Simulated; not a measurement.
Input and command of a plane-wave DFT calculation:

```yaml
crystal:
  lattice:
    - [1.9795396948, 1.1428877757, 7.6740436878]
    - [-1.9795396948, 1.1428877757, 7.6740436878]
    - [0.0, -2.2857755513, 7.6740436878]
  atoms:
    - { symbol: Sr, position: [0.2235621141, 0.2235621141, 0.2235621141] }
    - { symbol: Sr, position: [0.7764378859, 0.7764378859, 0.7764378859] }
    - { symbol: I, position: [0.0, 0.0, 0.0] }
    - { symbol: "N", position: [0.5, 0.5, 0.5] }
basis:
  ecutwfc: 420
kpoints:
  mp_grid: { grid: [12, 12, 12] }
hamiltonian:
  xc: pbesol
scf:
  occupations: { method: gaussian, width: 0.02 }
output:
  forces: true
  stress: true
  eigenvalues: true
  write_density: true
  write_potential: true
  elf: true
  volumetric_format: npy
relax:
  adjacent_minimum: "off"
  f_tol: 0.005
  max_steps: 80
  cell: { stress_tol: 0.05 }
```

```bash
dft run input.yaml --threads 2 --pin off --max-ram 5120MiB --backend cpu --events-out ev --progress --plain --runs-dir out
```

Processor: Intel(R) Xeon(R) 6975P-C (Granite Rapids), 2 threads, on a host shared with other jobs.

Task: How long does it run, and how much memory does it take?

Result: About 21 s on 2 threads of Intel(R) Xeon(R) 6975P-C (Granite Rapids), on a shared host, peak memory 0.73 GiB. It solves 26 bands at 189 k points (the mesh reduced by the symmetry that the task leaves, which can be less than the crystal's) with about 2047 plane waves (on the last cell), in 13 SCF iterations over 2 ionic steps.
